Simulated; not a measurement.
# Notes on TlBiS$_{2}$

```yaml
crystal:
  lattice:
    - [2.08561, 3.61239, 0.00000]
    - [-2.08561, 3.61239, 0.00000]
    - [0.00000, -2.40826, 7.40993]
  atoms:
    - { symbol: Tl, position: [0.50000, 0.50000, 0.50000] }
    - { symbol: Bi, position: [0.00000, 0.00000, 0.00000] }
    - { symbol: S, position: [0.26240, 0.26240, 0.78720] }
    - { symbol: S, position: [0.73760, 0.73760, 0.21280] }
```

Method: r2SCAN, no spin polarisation; PAW, plane waves to 500 eV, 7×7×7 Γ-centred mesh, gaussian occupations (width 0.1537 eV), atoms fixed.

**Contacts.** Bi–S at 2.88 Å: least valence density 0.29 e/Å³ and ELF 0.37 there. Tl–S at 3.21 Å: least valence density 0.13 e/Å³ and ELF 0.13 there, a closed-shell (ionic or weak) contact. Both are smooth PAW fields, read partly inside the augmentation spheres.
**Electronic structure.** The gap is 0.68 eV, direct at the points sampled.
**Charges.** Bader charges in e: Tl +0.62, Bi +1.35, S -0.98. In the mean Bi gives up most and S takes most.
**Stress.** The pressure is -1.4 GPa (compression positive), so with the atoms held at these fractions the cell would first shrink.

Origin: a database entry at a rescaled volume. Caveats: no spin-orbit coupling, which can shift this gap by tenths of an eV; wide smearing.

Timing: the run behind this (4 atoms in its input) took 25 s of wall time on one thread (processor not recorded). The program was a development build.
